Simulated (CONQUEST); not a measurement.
# TiRu under changes of volume

One of the cells (14.425 Å³/atom); the others are scaled copies at fixed shape and fractional positions:

```
Ru Ti
1.0
     3.06700    0.00000    0.00000
     0.00000    3.06700    0.00000
     0.00000    0.00000    3.06700
Ru Ti
1 1
Direct
  0.00000 0.00000 0.00000
  0.50000 0.50000 0.50000
```

* Program: CONQUEST 1.3
* Functional: PBE
* Potentials or basis: PseudoDojo NC PBE, DZP, grid of 32 × 32 × 32 points
* k mesh: 9 × 9 × 9
* Occupations: fermi-dirac, width 0.05 eV
* Spin: no spin polarisation

```tsv
volume (Å³/atom)	energy over the lowest point (meV/atom)	pressure (GPa)
13.559	75.64	22.2
13.848	41.14	15.5
14.136	18.44	10.1
14.425	4.30	5.0
14.713	0.00	0.1
15.002	2.50	-3.2
15.290	?	?
```

Problem. What does the run at 15.290 Å³/atom give?

Solution. Energy over the lowest point 12.53 meV/atom; pressure -7.5 GPa.

Worked out: A Birch-Murnaghan fit of order 3 (a polynomial in V^(-2/3)) to the other rows has its minimum at 14.75 Å³/atom with B0 = V·E''(V) = 212 GPa and B' = 5.5. It gives 11.93 meV/atom at 15.290 Å³/atom, against the run's 12.53, and -dE/dV = -6.9 GPa, against -7.5.

Energies are extrapolated to zero smearing.

Caveats: the basis of atomic orbitals isn't converged, which shifts pressures, moduli and gaps.

Timing: 7 timed runs behind this (PBE equation of state) needed 79 to 96 s of wall time each (median 84 s), on one thread of AMD EPYC 9R45 (Zen 5). Launch command: `OMP_NUM_THREADS=1 Conquest`. The hosts were shared with other jobs.
